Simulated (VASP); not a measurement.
A run of VASP 6.6.1:

INCAR

```
SYSTEM = NiO2
PREC = Accurate
ENCUT = 520
EDIFF = 1E-7
ISMEAR = 0
SIGMA = 0.05
LREAL = .False.
LASPH = .True.
NELM = 100
ALGO = Fast
ISIF = 2
LWAVE = .False.
LCHARG = .False.
ISPIN = 2
MAGMOM = 0 0 0
LORBIT = 11
LMAXMIX = 4
LDAU = .True.
LDAUTYPE = 2
LDAUL = 2 -1
LDAUU = 8 0
LDAUJ = 0 0
LDAUPRINT = 1
GGA = PE
```

KPOINTS

```
regular mesh
0
Gamma
  8 8 4
  0 0 0
```

The input POSCAR:

```
NiO2
1.0
    2.4376995600     -1.4070497400      0.0000000000
    2.4376995600      1.4070497400      0.0000000000
   -1.6073197100      0.0000000000      4.5253091800
Ni O
1 2
Direct
    0.0000000000      0.0000000000      0.0000000000
    0.7380000000      0.7380000000      0.2310000000
    0.2620000000      0.2620000000      0.7690000000
```

Potentials or basis: VASP PAW PBE potentials, release 64 (Ni, O).

The run is started by

```bash
$ cat potpaw_PBE.64/Ni/POTCAR potpaw_PBE.64/O/POTCAR > POTCAR
$ mpirun -np 1 vasp_std > vasp.out
```

Hardware: 1 thread of Intel(R) Xeon(R) Platinum 8488C (Sapphire Rapids), on a shared host.

Task: Estimate the wall time of this run.

Result: It took 120 s on 1 thread of Intel(R) Xeon(R) Platinum 8488C (Sapphire Rapids) (shared host), peak memory 0.21 GiB. Counts: scf iterations 40, k points 78.
